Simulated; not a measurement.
Crystal: EuAl4.

```
CELL_PARAMETERS angstrom
-2.16794 2.16794 5.59596
2.16794 -2.16794 5.59596
2.16794 2.16794 -5.59596
ATOMIC_POSITIONS crystal
Eu 0.00000 0.00000 0.00000
Al 0.38578 0.38578 0.00000
Al 0.61422 0.61422 0.00000
Al 0.25000 0.75000 0.50000
Al 0.75000 0.25000 0.50000
```

The cell is a database's computed one.

```yaml
Program: an electronic-structure code
Task: relaxation of cell and atoms
Functional: PBEsol
Potentials_or_basis: JTH PAW
Cutoff: "690 eV (not typed: the program's choice for these potentials)"
k_mesh: 9 × 9 × 9
Occupations: fermi-dirac, width 0.05 eV
Spin: collinear spin, ferromagnetic start
Starting_moments: "[7.0, 0.0, 0.0, 0.0, 0.0] μB"
```

At the start: volume 21.04 Å³/atom.

How do energy, volume and symmetry change on relaxing?

It ends after 4 steps and the volume is 20.32 Å³/atom (-3.4 %); space group I4/mmm (No. 139, to 0.05 Å); moment 6.92 μB per cell.

The path:
```
step  energy change (eV)  largest force (eV/Å)  volume (Å³)
   1              0.0000                0.1716       105.20
   2             -0.0272                0.0242       101.52
   3             -0.0273                0.0019       101.58
   4             -0.0272                0.0019       101.58
```

Final structure:
```
Eu Al
1.0
    -2.13094    2.13094    5.59251
     2.13094   -2.13094    5.59251
     2.13094    2.13094   -5.59251
Eu Al
1 4
Direct
  0.00000 0.00000 0.00000
  0.38790 0.38790 0.00000
  0.61210 0.61210 0.00000
  0.25000 0.75000 0.50000
  0.75000 0.25000 0.50000
```

Caveat: the plane-wave basis is chosen anew once the cell has moved, so the energies of steps on either side of that aren't comparable; without U or exact exchange the f levels are misplaced, which can shift volumes.

Cost: a run of the PBEsol cell relaxation behind this (5 atoms in its input) needed 3.9 min on one thread of Intel Xeon at 2.3 GHz, with a peak memory of 1 GiB. The command was `dft run input.yaml --threads 1 --pin off --max-ram 3584MiB --backend cpu --events-out ev --progress --plain --runs-dir out`. The host was shared, and the program was a development build.
